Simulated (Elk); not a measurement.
# Mg: Fourier components of the all-electron density

```
Mg
1.0
     3.05030    0.00000    0.00000
    -1.52515    2.64164    0.00000
     0.00000    0.00000    3.04484
Mg
1
Direct
  0.00000 0.00000 0.00000
```

Conventional cell: a = 3.050 Å, b = 3.050 Å, c = 3.045 Å, α = 90.00°, β = 90.00°, γ = 120.00°. Around Mg (atom 1) lie 8 Mg at 3.04 to 3.05 Å.

The cell is the one relaxed in the Materials Project (mp-1055956), not relaxed further here; entries there can be hypothetical.

Computed with DFT, PBE, all-electron APW+lo, Dirac cores, scalar-relativistic bands (Elk 11.2.3 with local patches).

Settings: a Γ-centred 11×11×9 k mesh, Fermi–Dirac smearing of 0.0272 eV, R·Kmax = 8 on the mean sphere radius, lmax = 10, no spin polarisation; local orbitals for empty d or f shells were added to the species files; no run of a second program bears this one out, and levels, gaps and moments can depend on Elk's basis and start.

|F| is in electrons for the cell listed above (1 atom), for atoms at rest (no thermal factor, no anomalous dispersion); h k l refer to that cell's reciprocal vectors, one member of each set of equal d and |F|.

```json
{"h k l": "0 0 1", "count": "2", "d (Å)": "3.0448", "sin θ/λ (1/Å)": "0.164", "F modulus (e)": "9.24"}
{"h k l": "1 -1 0", "count": "6", "d (Å)": "2.6416", "sin θ/λ (1/Å)": "0.189", "F modulus (e)": "8.78"}
{"h k l": "0 1 1", "count": "12", "d (Å)": "1.9954", "sin θ/λ (1/Å)": "0.251", "F modulus (e)": "8.04"}
{"h k l": "1 -2 0", "count": "6", "d (Å)": "1.5251", "sin θ/λ (1/Å)": "0.328", "F modulus (e)": "7.09"}
{"h k l": "0 0 2", "count": "2", "d (Å)": "1.5224", "sin θ/λ (1/Å)": "0.328", "F modulus (e)": "7.09"}
{"h k l": "1 1 -1", "count": "12", "d (Å)": "1.3636", "sin θ/λ (1/Å)": "0.367", "F modulus (e)": "6.60"}
{"h k l": "0 2 0", "count": "6", "d (Å)": "1.3208", "sin θ/λ (1/Å)": "0.379", "F modulus (e)": "6.45"}
{"h k l": "1 0 2", "count": "12", "d (Å)": "1.3190", "sin θ/λ (1/Å)": "0.379", "F modulus (e)": "6.44"}
{"h k l": "0 2 1", "count": "12", "d (Å)": "1.2117", "sin θ/λ (1/Å)": "0.413", "F modulus (e)": "?"}
{"h k l": "1 1 -2", "count": "12", "d (Å)": "1.0775", "sin θ/λ (1/Å)": "0.464", "F modulus (e)": "5.42"}
{"h k l": "0 0 3", "count": "2", "d (Å)": "1.0149", "sin θ/λ (1/Å)": "0.493", "F modulus (e)": "5.10"}
{"h k l": "1 2 0", "count": "12", "d (Å)": "0.9984", "sin θ/λ (1/Å)": "0.501", "F modulus (e)": "?"}
{"h k l": "2 0 2", "count": "12", "d (Å)": "0.9977", "sin θ/λ (1/Å)": "0.501", "F modulus (e)": "5.01"}
{"h k l": "1 -3 1", "count": "24", "d (Å)": "0.9487", "sin θ/λ (1/Å)": "0.527", "F modulus (e)": "4.74"}
{"h k l": "0 1 3", "count": "12", "d (Å)": "0.9474", "sin θ/λ (1/Å)": "0.528", "F modulus (e)": "4.73"}
{"h k l": "0 3 0", "count": "6", "d (Å)": "0.8805", "sin θ/λ (1/Å)": "0.568", "F modulus (e)": "4.35"}
{"h k l": "0 3 1", "count": "12", "d (Å)": "0.8459", "sin θ/λ (1/Å)": "0.591", "F modulus (e)": "?"}
{"h k l": "1 -2 -3", "count": "12", "d (Å)": "0.8450", "sin θ/λ (1/Å)": "0.592", "F modulus (e)": "4.13"}
{"h k l": "3 -2 2", "count": "24", "d (Å)": "0.8349", "sin θ/λ (1/Å)": "0.599", "F modulus (e)": "4.07"}
{"h k l": "2 -2 -3", "count": "12", "d (Å)": "0.8048", "sin θ/λ (1/Å)": "0.621", "F modulus (e)": "3.88"}
```

Fill in the row 1 2 0.

|F| = 5.02 e.

Fill in the row 0 3 1.

|F| = 4.14 e.

Fill in the row 0 2 1.

|F| = 6.03 e.

What is F(000)?

The number of electrons in the cell, 12.

Cost: the Elk run behind this took 10 s (wall time) on one thread of Intel Xeon 6975P-C (Granite Rapids). Command: `OMP_NUM_THREADS=1 elk`. The host was shared, so the time is rough.
